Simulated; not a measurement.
Runs of the program on BaTiO3 (Barioperovskite). It takes space group Amm2 (No. 38, orthorhombic). The conventional cell has a = 3.986 Å, b = 5.674 Å, c = 5.690 Å, α = 90.00°, β = 90.00°, γ = 90.00°. Ba (site symmetry mm2) has 12 O at 2.77 to 2.92 Å as nearest neighbours. Ti (site symmetry mm2) has 6 O at 1.93 to 2.09 Å as nearest neighbours. O (site symmetry m) is surrounded by 2 Ti at 1.93 to 2.09 Å. Around O (site symmetry mm2) lie 2 Ti at 2.00 Å.

```tsv
task	level	cutoff (eV)	basis error allowed	gap on the mesh (eV)	pressure (GPa)	V0 of scaled cells (Å³/atom)	B0 (GPa)	largest force (eV/Å)
single point	PBEsol	417	0.001 eV/atom	1.94	-3.9	-	-	0.29
band structure	PBEsol	386	0.002 eV/atom	1.94	-3.9	-	-	0.29
equation of state	PBEsol	-	0.002 eV/atom	-	-	12.57	178	-
band structure	r2SCAN	386	0.002 eV/atom	2.33	(a)	-	-	(b)
equation of state	LDA	-	0.002 eV/atom	-	-	12.24	194	-
```

Alike in all rows: potentials or basis all-electron LAPW, scalar-relativistic; no spin polarisation; cell as given; k mesh 7 × 7 × 7; smearing fermi-dirac 0.05 eV.

Problem. Fill in the values left out.

Solution. (a) -0.9; (b) 0.32.

Caveats: spin-orbit coupling is left out, which moves the levels of the heavy elements (some runs); the cell was scaled at fixed shape and fractional positions, which overstates the stiffness of a crystal with free parameters, most of all of layers and chains (some runs); an odd mesh through Γ misses points on the zone boundary, where band edges often lie (some runs).

A k mesh can miss the band edges, and the runs leave out spin-orbit coupling on Ba.

Not every run made on this cell is shown here.

Wall times with 5 atoms in the input: r2SCAN band structure, 40 s; PBEsol band structure, 41 s; PBEsol single point, 46 s; LDA equation of state, 5.9 min; PBEsol equation of state, 6.1 min. They ran on 4 threads of various AMD EPYC and Intel Xeon processors. This isn't a like-for-like benchmark. The hosts were shared, and the program was a development build.
